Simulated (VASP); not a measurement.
# CuO (Tenorite): single point with PBE

Crystal: CuO (Tenorite).

```
Cu O
1.0
     2.34185   -1.71130    0.00000
     2.34185    1.71130    0.00000
    -0.85003    0.00000    5.05787
Cu O
2 2
Direct
  0.00000 0.50000 0.00000
  0.50000 0.00000 0.50000
  0.58160 0.41840 0.25000
  0.41840 0.58160 0.75000
```

- Program: VASP 6.6.1
- Task: single point
- Functional: PBE
- Potentials or basis: VASP PAW PBE potentials, release 64 (Cu, O)
- Cutoff: 520 eV
- k mesh: 5 × 5 × 3
- Occupations: methfessel-paxton, width 0.1 eV
- Spin: no spin polarisation

The pressure is 6.4 GPa, the largest force is 0.205 eV/Å and the band gap on the k mesh is none (metal or under the smearing width).

Forces in eV/Å, atoms in the order of the input:
```
Cu   0.000  0.000  0.000
Cu   0.000  0.000  0.000
O    0.000  0.205  0.000
O    0.000 -0.205  0.000
```

Stress tensor (GPa, compression positive):
```
 6.02  0.00 -1.49
 0.00  6.97  0.00
-1.49  0.00  6.26
```

Levels at points of the mesh, in eV from the Fermi level:
```csv
k point,band 13,band 14,band 15,band 16,band 17,band 18,band 19,band 20,band 21,band 22
"(0.00, 0.00, 0.00)",-2.38,-2.22,-2.16,-1.66,0.22,0.95,1.74,6.07,8.18,13.41
```

It took 10 s on 1 thread of Intel(R) Xeon(R) 6975P-C (Granite Rapids), on a shared host, peak memory 0.16 GiB.

Caveat: the k mesh is coarse (spacing up to 0.46 Å⁻¹), so the values aren't converged; the run has no spin polarisation; semilocal functionals often make such compounds metallic where correlation or magnetic order opens a gap, which also shifts bond lengths. With open d or f shells a metallic result of PBE can be an artefact of self-interaction; +U or a hybrid may open a gap.
